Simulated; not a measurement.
# Calculated ⁹⁹Ru nuclear quadrupole resonance for RuS2

Cell: a computed structure from the Materials Project (it need not be an observed phase), atoms as given.

```xyz
12
Lattice="5.6306 0.0000 0.0000 0.0000 5.6306 0.0000 0.0000 0.0000 5.6306" Properties=species:S:1:pos:R:3 pbc="T T T"
Ru    0.0000    2.8153    2.8153
Ru    2.8153    2.8153    0.0000
Ru    2.8153    0.0000    2.8153
Ru    0.0000    0.0000    0.0000
S     2.1858    0.6295    5.0011
S     0.6295    5.0011    2.1858
S     5.0011    2.1858    0.6295
S     3.4448    3.4448    3.4448
S     2.1858    2.1858    2.1858
S     0.6295    3.4448    5.0011
S     5.0011    0.6295    3.4448
S     3.4448    5.0011    0.6295
```

Sites (sets of like atoms) are named by element and the number of their first atom in this list.

All values are calculated (DFT, PBEsol, plane waves and PAW, scalar-relativistic, collinear spin, 420 eV cutoff, Γ-centred 5×5×5 k-points, Fermi–Dirac smearing 0.02 eV), not measured. Start moments as typed (μB): 2 on each Ru, none on the rest.

⁹⁹Ru: I = 5/2, Q = 79.00 mb (year-2017 value). Static lattice, zero field.

Task: The simulated lines lie at 1.36, 2.71 MHz. What are |C_Q|, η and |V_zz| at Ru?

Result: For I = 5/2 and η = 0 the lines are 3|C_Q|/20 and twice that; η pulls their ratio below 2. Here |C_Q| = 9.04 MHz, η = 0.00 and |V_zz| = 4.73 × 10²¹ V/m². The calculation gives V_zz negative; the lines don't show the sign. The site has 6 S at 2.36 Å.

An axis of threefold or higher order runs through Ru, so V_zz lies along it and η is zero.

At this cell the principal stresses reach 5 GPa in size with PBEsol, which can matter for small gradients. The largest force is 0.3 eV/Å, so the atoms aren't at the calculated equilibrium and relaxing them would move these values. Without spin–orbit coupling (the program notes it for Ru) the gradients can shift by some per cent, and by up to a factor of two, as the program warns. The start moments die out, and the run ends without spin.

Cost: the run behind this (12 atoms in its input) took 15 s of wall time on one thread of Intel Xeon 6975P-C (Granite Rapids). Launch command: `dft run input.yaml --threads 1 --pin off --max-ram 3072MiB --backend cpu --events-out ev --progress --plain --runs-dir out`. The host was shared, so the time is rough. The program was a development build.
